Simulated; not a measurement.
Crystal: BiClO.

```
CELL_PARAMETERS angstrom
3.88551 0.00000 0.00000
0.00000 3.88551 0.00000
0.00000 0.00000 7.34890
ATOMIC_POSITIONS crystal
Bi 0.00000 0.50000 0.67096
Bi 0.50000 0.00000 0.32904
Cl 0.50000 0.00000 0.85280
Cl 0.00000 0.50000 0.14720
O 0.50000 0.50000 0.50000
O 0.00000 0.00000 0.50000
```

```yaml
Program: an electronic-structure code
Task: single point
Functional: PBEsol
Potentials_or_basis: built-in PAW
Cutoff: "420 eV (not typed: the program's choice for these potentials)"
k_mesh: 7 × 7 × 4
Occupations: fermi-dirac, width 0.05 eV
Spin: no spin polarisation
```

On this cell: pressure -0.2 GPa; largest force 0.097 eV/Å; band gap on the k mesh 2.52 eV, indirect (least direct gap 2.92 eV).

The same run follows on a disturbed copy (atoms moved at random, drawn with an rms of 0.05 Å):

```
Bi Cl O
1.0
     3.88551    0.00000    0.00000
     0.00000    3.88551    0.00000
     0.00000    0.00000    7.34890
Bi Cl O
2 2 2
Direct
  0.01227 0.47917 0.67222
  0.49460 0.99005 0.32972
  0.50453 0.99836 0.85324
  0.99199 0.49449 0.15148
  0.48829 0.50309 0.50123
  0.99389 0.97166 0.49889
```

What changes?

The energy moves by +10.3 meV/atom; pressure 0.1 GPa; largest force 0.752 eV/Å; band gap on the k mesh 2.46 eV, indirect (least direct gap 2.86 eV).

Forces on the atoms (eV/Å):
```
Bi  -0.294  0.057  0.019
Bi   0.007 -0.001 -0.102
Cl  -0.122 -0.109 -0.045
Cl   0.026  0.008 -0.036
O    0.371 -0.654 -0.003
O    0.012  0.698  0.167
```

Stress tensor (GPa, compression positive):
```
 0.33 -0.07 -0.87
-0.07 -0.21 -0.24
-0.87 -0.24  0.23
```

Caveats: odd divisions of the mesh miss points on the zone boundary, where band edges often lie, so the gap on the mesh can be too wide; spin-orbit coupling is left out, which as a rule narrows the gap of such compounds by several tenths of an eV; the PAW data sets come from PBE, with cores solved anew for the run's functional, which leaves a small shift of forces and pressure.

A k mesh can miss the band edges.

Cost: of two timed runs behind this (PBEsol single point; inputs of 6 atoms), the shorter took 4.5 s of wall time and the longer 26 s, on one thread of Intel Xeon at 2.3 GHz. Launch command: `dft run input.yaml --threads 1 --pin off --max-ram 3584MiB --backend cpu --events-out ev --progress --plain --runs-dir out`. The hosts were shared, and the program was a development build.
